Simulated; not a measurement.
The system is KI.

```xyz
2
Lattice="0.0000 3.5328 3.5328 3.5328 0.0000 3.5328 3.5328 3.5328 0.0000" Properties=species:S:1:pos:R:3 pbc="T T T"
I     3.5328    3.5328    3.5328
K     0.0000    0.0000    0.0000
```

Program: an electronic-structure code. Alike in all runs: task band structure; potentials or basis all-electron LAPW, scalar-relativistic; no spin polarisation; cell as given; k mesh 7 × 7 × 7; cutoff (eV) 116; smearing fermi-dirac 0.05 eV; basis error allowed 0.001 eV/atom.

**Question.** Order these runs on this cell by their band gap on the k mesh, lowest first.
A. level PBEsol
B. level LDA
C. level r2SCAN

**Answer.** B (3.60 eV), A (3.82 eV), C (4.61 eV).

Caveats: spin-orbit coupling is left out, which moves the levels of the heavy elements.

Runs at the PBE level aren't shown here.

Timing: 3 timed runs behind this (inputs of 2 atoms) took 7.8 to 10 s of wall time each, on one thread of Arm Neoverse V1. The hosts were shared with other jobs. The program was a development build.
